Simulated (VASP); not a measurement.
A calculation with VASP 6.6.1 of NiSe (Sederholmite) (native input, structure from a POSCAR):

File INCAR:

```
ALGO = Normal
EDIFF = 1E-6
ENCUT = 550
GGA = PS
ISIF = 2
ISMEAR = 0
ISPIN = 2
LASPH = T
LCHARG = T
LELF = T
LMAXMIX = 4
LORBIT = 11
LREAL = F
LVHAR = T
LWAVE = F
MAGMOM = 0 0 1 1
NELM = 100
PREC = Accurate
SIGMA = 0.02
```

The input KPOINTS:

```
k-points
0
Gamma
  8 8 5
```

File POSCAR:

```
NiSe
1.0
    3.6613000000      0.0000000000      0.0000000000
   -1.8306500000      3.1707788109      0.0000000000
    0.0000000000      0.0000000000      5.3562000000
Se Ni
2 2
Direct
    0.6666666667      0.3333333333      0.7500000000
    0.3333333333      0.6666666667      0.2500000000
    0.0000000000      0.0000000000      0.5000000000
    0.0000000000      0.0000000000      0.0000000000
```

Potentials or basis: VASP PAW PBE potentials, release 64 (Se_GW, Ni_GW).

Run with:

```bash
$ cat potpaw_PBE.64/Se_GW/POTCAR potpaw_PBE.64/Ni_GW/POTCAR > POTCAR
$ mpirun -np 1 vasp_std > vasp.out
```

**Question.** Write the same calculation in another form: ASE script, structure typed inline.

**Answer.** As run:

The input run.py:

```python
from ase import Atoms
from ase.calculators.vasp import Vasp
from ase.dft.bandgap import bandgap

atoms = Atoms(
    ['Se', 'Se', 'Ni', 'Ni'],
    cell=[[3.6613, 0.0, 0.0], [-1.83065, 3.1707788109, 0.0], [0.0, 0.0, 5.3562]],
    scaled_positions=[[0.6666666667, 0.3333333333, 0.75], [0.3333333333, 0.6666666667, 0.25], [0.0, 0.0, 0.5], [0.0, 0.0, 0.0]],
    pbc=True,
)
atoms.set_initial_magnetic_moments([0.0, 0.0, 1.0, 1.0])
calc = Vasp(
    directory='calc',
    xc='pbesol',
    pp='PBE',
    setups={'base': 'minimal', 'Se': '_GW', 'Ni': '_GW'},
    prec='Accurate',
    encut=550,
    ediff=1e-07,
    ismear=0,
    sigma=0.02,
    lreal=False,
    lasph=True,
    nelm=120,
    algo='Fast',
    isif=2,
    lwave=False,
    lcharg=False,
    ispin=2,
    lorbit=11,
    lmaxmix=4,
    kpts=[8, 8, 5],
    gamma=True,
    nbands=28,
)
atoms.calc = calc

print('energy (eV):', atoms.get_potential_energy())
print('free energy (eV):', atoms.get_potential_energy(force_consistent=True))
print('forces (eV/A):')
print(atoms.get_forces())
print('stress (eV/A^3, Voigt):', atoms.get_stress())
print('Fermi level (eV):', calc.get_fermi_level())
print('moment (muB):', atoms.get_magnetic_moment())
print('site moments (muB):', atoms.get_magnetic_moments())
gap, top, bottom = bandgap(calc)
print('band gap (eV):', gap, 'from (spin, k, band)', top, 'to', bottom)
```

Potentials or basis: VASP PAW PBE potentials, release 64 (Se_GW, Ni_GW).

Launch:

```sh
$ python run.py
```

Both were run:

|  | native input, structure from a POSCAR | ASE script, structure typed inline |
| --- | --- | --- |
| Pressure | -6.6 GPa | -6.7 GPa |
| Band gap on the k mesh | none (metal or under the smearing width) | none (metal or under the smearing width) |
| Net moment | 0.00 μB per cell | 0.00 μB per cell |
| Valence electrons inside the program's atomic spheres | Se 3.75; Ni 9.17 | Se 3.75; Ni 9.17 |

Keys that steer only the numerical path or the files written may differ.

Caveat: the PAW data sets were made with another functional, which shifts forces and pressure a little.

Cost: of two timed runs behind this (PBEsol single point; inputs of 4 atoms), the shorter needed 79 s of wall time and the longer 1.9 min, on one MPI rank of Intel Xeon Platinum 8488C (Sapphire Rapids). The hosts were shared with other jobs, which can slow a run.
